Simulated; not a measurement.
Input file:

```yaml
crystal:
  lattice:
    - [4.049201775, 0.0, 0.0]
    - [-2.0246008875, 3.5067116022, 0.0]
    - [0.0, 0.0, 25.8490461491]
  atoms:
    - { symbol: As, position: [0.3333333333, 0.6666666667, 0.2901461028] }
    - { symbol: Ga, position: [0.6666666667, 0.3333333333, 0.3226261724] }
    - { symbol: As, position: [0.6666666667, 0.3333333333, 0.419222011] }
    - { symbol: Ga, position: [0.3333333333, 0.6666666667, 0.4517020807] }
    - { symbol: As, position: [0.3333333333, 0.6666666667, 0.5482979193] }
    - { symbol: Ga, position: [0.6666666667, 0.3333333333, 0.580777989] }
    - { symbol: As, position: [0.6666666667, 0.3333333333, 0.6773738276] }
    - { symbol: Ga, position: [0.3333333333, 0.6666666667, 0.7098538972] }
basis:
  ecutwfc: 420
kpoints:
  mp_grid: { grid: [9, 9, 1] }
hamiltonian:
  xc: pbe
scf:
  occupations: { method: gaussian, width: 0.05 }
output:
  forces: true
  stress: true
  eigenvalues: true
  write_density: true
  write_potential: true
  elf: true
  volumetric_format: npy
efield:
  axis: 3
  dipole_correction: true
  ramp_width: 0.04
```

Run as
```bash
dft run input.yaml --threads 1 --pin off --max-ram 2560MiB --backend cpu --events-out ev --progress --plain --runs-dir out
```

Computed with DFT PBE, scalar-relativistic, plane waves, PAW.

Abridged output (iterations and final results):

```
SCF iter   1: F=—  HF=-34557.341168 eV  |F-HF|=—  |Δ(HF+E_count)|=         —  Δρ=3.11e-3  dr2=9.58e-1  ethr=1.77e-3  p=0.168 e·Å  D=8.30e-2 V/Å  ΔV_dip=-2.15 eV  dr2_dipole=6.74e-1  V_vac-E_F(+/−)=3.56/5.71 eV  ⟨swp⟩=6.3  Hψ=3007  notcnv=0  defer=26
efield: sawtooth ramp at fractional position 0.9800 (placed from the atoms, in the widest stretch of the axis that holds none; the zero of the levels goes with the place), width 0.0400; the density the first Hamiltonian is built on has a dipole p = 0.168 e·Å; the dipole correction subtracts the counter field D = 8.30e-2 V/Å, which shifts the + side's vacuum level by -2.15 eV against the − side's; the planar-averaged density in the ramp window peaks in size at 4.7e-5 e/Å³
SCF iter   2: F=—  HF=-34557.325588 eV  |F-HF|=—  |Δ(HF+E_count)|=   1.56e-2  Δρ=2.96e-3  dr2=7.77e-1  ethr=8.55e-4  p=0.180 e·Å  D=8.89e-2 V/Å  ΔV_dip=-2.30 eV  dr2_dipole=6.71e-1  V_vac-E_F(+/−)=3.49/5.79 eV  ⟨swp⟩=2.1  Hψ=1016  notcnv=0  defer=74
SCF iter   3: F=—  HF=-34557.315613 eV  |F-HF|=—  |Δ(HF+E_count)|=   9.98e-3  Δρ=5.40e-4  dr2=1.02e-2  ethr=6.94e-4  p=0.173 e·Å  D=8.52e-2 V/Å  ΔV_dip=-2.20 eV  dr2_dipole=1.31e-3  V_vac-E_F(+/−)=3.56/5.77 eV  ⟨swp⟩=1.3  Hψ=749  notcnv=0  defer=74
SCF iter   4: F=—  HF=-34557.314995 eV  |F-HF|=—  |Δ(HF+E_count)|=   6.18e-4  Δρ=3.99e-4  dr2=1.15e-3  ethr=9.10e-6  p=0.171 e·Å  D=8.42e-2 V/Å  ΔV_dip=-2.18 eV  dr2_dipole=1.33e-9  V_vac-E_F(+/−)=3.60/5.78 eV  ⟨swp⟩=2.0  Hψ=1175  notcnv=0  defer=74
SCF iter   5: F=—  HF=-34557.314700 eV  |F-HF|=—  |Δ(HF+E_count)|=   2.95e-4  Δρ=2.21e-4  dr2=3.39e-3  ethr=1.03e-6  p=0.170 e·Å  D=8.38e-2 V/Å  ΔV_dip=-2.17 eV  dr2_dipole=2.86e-3  V_vac-E_F(+/−)=3.61/5.78 eV  ⟨swp⟩=2.0  Hψ=1172  notcnv=0  defer=74  recentre
SCF iter   6: F=—  HF=-34557.314603 eV  |F-HF|=—  |Δ(HF+E_count)|=   9.75e-5  Δρ=5.15e-5  dr2=6.69e-5  ethr=1.03e-6  p=0.169 e·Å  D=8.32e-2 V/Å  ΔV_dip=-2.15 eV  dr2_dipole=4.78e-6  V_vac-E_F(+/−)=3.63/5.78 eV  ⟨swp⟩=2.0  Hψ=890  notcnv=0  defer=74
SCF iter   7: F=—  HF=-34557.314615 eV  |F-HF|=—  |Δ(HF+E_count)|=   1.22e-5  Δρ=2.69e-5  dr2=2.27e-5  ethr=5.97e-8  p=0.168 e·Å  D=8.30e-2 V/Å  ΔV_dip=-2.15 eV  dr2_dipole=7.71e-6  V_vac-E_F(+/−)=3.64/5.78 eV  ⟨swp⟩=2.6  Hψ=1379  notcnv=0  defer=74
SCF iter   8: F=—  HF=-34557.314615 eV  |F-HF|=—  |Δ(HF+E_count)|=   5.02e-7  Δρ=1.89e-5  dr2=1.40e-5  ethr=2.03e-8  p=0.168 e·Å  D=8.30e-2 V/Å  ΔV_dip=-2.14 eV  dr2_dipole=9.86e-6  V_vac-E_F(+/−)=3.64/5.78 eV  ⟨swp⟩=2.0  Hψ=970  notcnv=0  defer=74
SCF iter   9: F=—  HF=-34557.314615 eV  |F-HF|=—  |Δ(HF+E_count)|=   3.43e-7  Δρ=1.02e-5  dr2=2.82e-6  ethr=1.25e-8  p=0.168 e·Å  D=8.30e-2 V/Å  ΔV_dip=-2.14 eV  dr2_dipole=1.44e-6  V_vac-E_F(+/−)=3.64/5.78 eV  ⟨swp⟩=2.0  Hψ=802  notcnv=0  defer=74
SCF iter  10: F=—  HF=-34557.314615 eV  |F-HF|=—  |Δ(HF+E_count)|=   1.48e-7  Δρ=5.55e-6  dr2=5.60e-7  ethr=2.52e-9  p=0.168 e·Å  D=8.30e-2 V/Å  ΔV_dip=-2.15 eV  dr2_dipole=8.18e-8  V_vac-E_F(+/−)=3.64/5.78 eV  ⟨swp⟩=2.0  Hψ=1059  notcnv=0  defer=74
SCF iter  11: F=-34557.314615 eV  HF=-34557.314615 eV  |F-HF|=2.05e-8  |Δ(HF+E_count)|=   2.31e-8  Δρ=2.31e-6  dr2=5.74e-8  ethr=8.93e-11  p=0.168 e·Å  D=8.30e-2 V/Å  ΔV_dip=-2.15 eV  dr2_dipole=4.54e-11  V_vac-E_F(+/−)=3.64/5.78 eV  ⟨swp⟩=15.8  Hψ=6522  notcnv=0
SCF 1 converged in 11 iterations: F = -34557.314615 eV  dr2 = 5.74e-8
WARN: The output density's exchange-correlation potential varies sharply where the density is thin. Do not read a vacuum level from v_tot or v_xc, or from such a field of the output density. On a cell that repeats whose density bears no net charge and no dipole along the vacuum's axis use v_es (v_loc + v_h of the components); under efield.dipole_correction with no amplitude use v_es + v_field, which holds any external_charges[].barrier, or the levels of the report's work_function block, which leave it out; under a non-zero efield.amplitude the vacuum is tilted and has no level; on a cell that repeats and bears such a dipole with no correction it is tilted too, and efield.dipole_correction wi ...
SCF converged after 11 iterations
Free energy (F): -34557.314615 eV
Harris-Foulkes:  -34557.314615 eV  (|F-HF|=2.05e-8)
Internal energy: -34557.309015 eV  (E = F + TS)
E sigma→0 (E₀):  -34557.311815 eV
Entropy (-TS):   -0.005600 eV (-0.700 meV/atom)
Fermi energy:    1.646923 eV
Dipole field:    D = 0.083009 V/Å  (p = 0.168374 e·Å, saw-weighted, corrected)
Work function:   Φ+ = 3.6397 eV   Φ− = 5.7854 eV
Levels:          The Fermi level and band energies are counted from a zero that moves with the ramp; work functions are not
--- Per-component energies (eV) ---
  E_band       = -1973.414823
  E_kinetic    = 870.419780
  E_local      = -100133.944874  (includes V_loc(G=0)·N_el)
  E_nonlocal   = -985.876489
  E_hartree    = 49766.282218
  E_xc         = -590.278189
  E_vxc        = -544.657085  (∫ρ·V_xc dr)
  E_paw        = -15293.379122  (= ΣΔE_a)
  E_vpaw       = -712.247212  (= ΣTr[D̂ρ^β])
  E_aug_tail   = -0.000427  (compensation charges beyond the density's cutoff)
  E_efield     = 0.006988  (sawtooth field / dipole correction)
  E_vefield    = 0.292746  (∫n·V_field dr)
  E_ewald      = 31809.461100
  E_smearing   = -0.005600  (= −TS)
--- Forces (eV/Å), atoms counted from 1 ---
  atom   1  As     0.00000000     0.00000000    -0.08206314
  atom   2  Ga     0.00000000     0.00000000    -0.27146812
  atom   3  As     0.00000000     0.00000000     0.44078025
  atom   4  Ga     0.00000000     0.00000000    -0.25505575
  atom   5  As     0.00000000     0.00000000     0.27484835
  atom   6  Ga     0.00000000     0.00000000    -0.46665821
  atom   7  As     0.00000000     0.00000000     0.66189910
  atom   8  Ga     0.00000000     0.00000000    -0.30229471
--- Stress (GPa, compression-positive) ---
       -0.211292       0.000000       0.000000
        0.000000      -0.211292       0.000000
        0.000000       0.000000       0.808229
  P = ⅓ Tr σ = 0.1285 GPa (1.285 kbar)
--- Band table (eV; the first three rows and the last of 12) ---
  k-point 0: bands = ["-34.1227", "-34.1067", "-34.1067", "-34.0828", "-34.0828", "-33.7701", "-33.7701", "-33.7698", "-33.7615", "-33.7615", "-33.3984", "-33.3956", "-33.3956", "-33.3879", "-33.3879", "-32.7945", "-32.7945", "-32.7649", "-32.7649", "-32.7576", "-13.6272", "-13.5743", "-13.5743", "-13.5143", "-13.5143", "-13.5003", "-13.4232", "-13.4232", "-13.3753", "-13.3753", "-13.0817", "-13.0128", "-13.0128", "-12.9632", "-12.9632", "-12.5298", "-12.4532", "-12.4532", "-12.4029", "-12.4029", "-10.9592", "-10.3731", "-9.7957", "-8.9274", "-4.5165", "-3.1117", "-1.3939", "0.3014", "0.3014", "0.5604", "0.8020", "0.8020", "1.2824", "1.2824", "2.0591", "2.0591", "2.1042", "2.2106", "2.8742", ...
  k-point 1: bands = ["-34.1226", "-34.1067", "-34.1067", "-34.0828", "-34.0826", "-33.7701", "-33.7700", "-33.7697", "-33.7615", "-33.7614", "-33.3984", "-33.3956", "-33.3955", "-33.3880", "-33.3879", "-32.7945", "-32.7944", "-32.7650", "-32.7649", "-32.7575", "-13.6280", "-13.5784", "-13.5740", "-13.5160", "-13.5115", "-13.4966", "-13.4290", "-13.4217", "-13.3765", "-13.3738", "-13.0797", "-13.0180", "-13.0107", "-12.9644", "-12.9622", "-12.5272", "-12.4582", "-12.4515", "-12.4040", "-12.4016", "-10.8428", "-10.2621", "-9.6904", "-8.8206", "-4.4861", "-3.1456", "-1.6183", "-0.6379", "-0.3230", "0.0615", "0.0786", "0.5933", "0.9008", "1.0850", "1.5538", "1.8566", "2.1594", "3.0249", "3.6175 ...
  k-point 2: bands = ["-34.1224", "-34.1069", "-34.1067", "-34.0828", "-34.0823", "-33.7702", "-33.7697", "-33.7695", "-33.7616", "-33.7614", "-33.3982", "-33.3957", "-33.3953", "-33.3880", "-33.3877", "-32.7945", "-32.7940", "-32.7651", "-32.7649", "-32.7573", "-13.6339", "-13.5834", "-13.5734", "-13.5194", "-13.5041", "-13.4914", "-13.4406", "-13.4186", "-13.3793", "-13.3691", "-13.0775", "-13.0282", "-13.0063", "-12.9672", "-12.9588", "-12.5221", "-12.4692", "-12.4477", "-12.4068", "-12.3975", "-10.5114", "-9.9488", "-9.3968", "-8.5208", "-4.5086", "-3.4650", "-2.5222", "-1.7508", "-1.5753", "-0.8155", "-0.3787", "0.1544", "0.1641", "0.6611", "1.4255", "1.6274", "1.8424", "3.2765", "3.777 ...
  k-point 11: bands = ["-34.1220", "-34.1070", "-34.1069", "-34.0822", "-34.0821", "-33.7698", "-33.7696", "-33.7691", "-33.7614", "-33.7614", "-33.3977", "-33.3955", "-33.3953", "-33.3877", "-33.3877", "-32.7940", "-32.7938", "-32.7652", "-32.7651", "-32.7568", "-13.6545", "-13.5778", "-13.5775", "-13.5196", "-13.4947", "-13.4943", "-13.4488", "-13.4189", "-13.3778", "-13.3636", "-13.0836", "-13.0341", "-13.0042", "-12.9658", "-12.9558", "-12.5162", "-12.4835", "-12.4467", "-12.4054", "-12.3932", "-9.2197", "-8.9149", "-8.5094", "-7.5473", "-5.1306", "-4.9880", "-4.5537", "-3.9786", "-2.7341", "-2.1479", "-1.5858", "-1.1766", "-0.8422", "-0.8119", "-0.1221", "1.4558", "1.8813", "4.1093", "4 ...
```

The run converged.

Time: 50 s on 1 thread of Arm Neoverse V1, on a shared host, peak memory 0.62 GiB.